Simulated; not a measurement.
## CuPt: relaxation of cell and atoms with BLYP+D4

Crystal: CuPt.

```
Pt Cu
1.0
     1.36230    0.78652    4.24445
    -1.36230    0.78652    4.24445
     0.00000   -1.57305    4.24445
Pt Cu
1 1
Cartesian
  0.0000 0.0000 6.3667
  0.0000 0.0000 0.0000
```

The cell comes from a database or a generator and needn't be the stable form of this composition.

- Program: an electronic-structure code
- Task: relaxation of cell and atoms
- Functional: BLYP
- Dispersion: D4
- Potentials or basis: built-in PAW
- Cutoff: 420 eV (not typed: the program's choice for these potentials)
- k mesh: 11 × 11 × 11
- Occupations: fermi-dirac, width 0.05 eV
- Spin: no spin polarisation

```yaml
Relaxed_volume: 13.85 Å³/atom
Relaxed_cell: a = 4.530 Å, b = 4.530 Å, c = 4.530 Å, α = 35.28°, β = 35.28°, γ = 35.28°
Space_group_after_relaxing_to_0.05_Å: R-3m (No. 166)
Energy_gained_by_relaxing: 2.5 meV/atom
Ionic_steps: 5
Pressure_after_relaxing: 0.0 GPa
Band_gap_on_the_k_mesh: none (metal or under the smearing width)
```

The path:
| step | energy change (eV) | largest force (eV/Å) | volume (Å³) |
| --- | --- | --- | --- |
| 1 | 0.0000 | 0.0000 | 27.29 |
| 2 | -0.0038 | 0.0000 | 27.89 |
| 3 | -0.0047 | 0.0000 | 27.72 |
| 4 | -0.0047 | 0.0000 | 27.70 |
| 5 | -0.0049 | 0.0000 | 27.70 |

Final structure:
```yaml
crystal:
  lattice:
    - [1.37280, 0.79259, 4.24362]
    - [-1.37280, 0.79259, 4.24362]
    - [0.00000, -1.58517, 4.24362]
  atoms:
    - { symbol: Pt, position: [0.50000, 0.50000, 0.50000] }
    - { symbol: Cu, position: [0.00000, 0.00000, 0.00000] }
```

Levels at points of the mesh, in eV from the Fermi level:
```
           k point  band 16  band 17  band 18  band 19  band 20  band 21  band 22  band 23
(0.00, 0.00, 0.00)    -1.67    -1.67    -0.25    -0.25     0.37     6.01    15.80    18.24
```

Run time: 36 s on 2 threads of Intel(R) Xeon(R) Processor @ 2.50GHz (Skylake/Cascade Lake) (shared host), peak memory 0.42 GiB.

Caveat: the plane-wave basis is chosen anew once the cell has moved, so the energies of steps on either side of that aren't comparable; pairwise dispersion overbinds metals, which lowers pressure and volume; the PAW data sets come from PBE, with cores solved anew for the run's functional, which leaves a small shift of forces and pressure. The run has no spin-orbit coupling, so splittings on Pt are missing.
